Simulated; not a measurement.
Runs of the program on CuO. The typed cell holds 4 atoms: a = 2.993 Å, b = 2.993 Å, c = 5.184 Å, α = 73.22°, β = 73.22°, γ = 60.00°. The cell comes from a database or a generator and needn't be the stable form of this composition.

```tsv
level	U	hubbard projectors	double counting	gap on the mesh (eV)	pressure (GPa)	largest force (eV/Å)
PBE+U	Cu d U = 8 eV	ortho-atomic (the default)	fll (the default)	none	10.7	1.41
PBE+U	Cu d U = 6 eV	ortho-atomic (the default)	fll (the default)	none	8.9	1.37
PBE+U	Cu d U = 2 eV	ortho-atomic (the default)	fll (the default)	none	(a)	1.26
PBE	-	-	-	none	5.6	1.20
PBE+U	Cu d U = 3 eV	ortho-atomic (the default)	fll (the default)	none	6.9	1.29
PBE+U	Cu d U = 5 eV	ortho-atomic (the default)	fll (the default)	none	8.2	1.34
PBE+U	Cu d U = 4 eV	ortho-atomic (the default)	fll (the default)	none	7.5	1.32
PBE+U	Cu d U = 1 eV	ortho-atomic (the default)	fll (the default)	none	(b)	1.23
```

Alike in all rows: task projected density of states; potentials or basis built-in PAW; no spin polarisation; cell all O atoms moved 0.2 Å in one direction; k mesh 10 × 10 × 6; cutoff (eV) 420; smearing fermi-dirac 0.05 eV.

Fill in the values left out.

(a) 6.4; (b) 6.0.

Caveats: the run has no spin polarisation; forces of over 1 eV/Å show positions far from the minimum, so gaps and moduli don't describe the material at rest; U without spin polarisation on a metal has little footing (some runs); semilocal functionals often make such compounds metallic where correlation or magnetic order opens a gap, which also shifts bond lengths (some runs).

A gap of «none» marks a metal or a gap under the smearing width.

Cost: 8 timed runs behind this (inputs of 4 atoms) needed 69 to 82 s of wall time each (median 79 s), on 2 threads of Arm Neoverse V2. Launch command: `dft run input.yaml --threads 2 --pin off --max-ram 5632MiB --backend cpu --events-out ev --progress --plain --runs-dir out`. The hosts were shared, and the program was a development build.
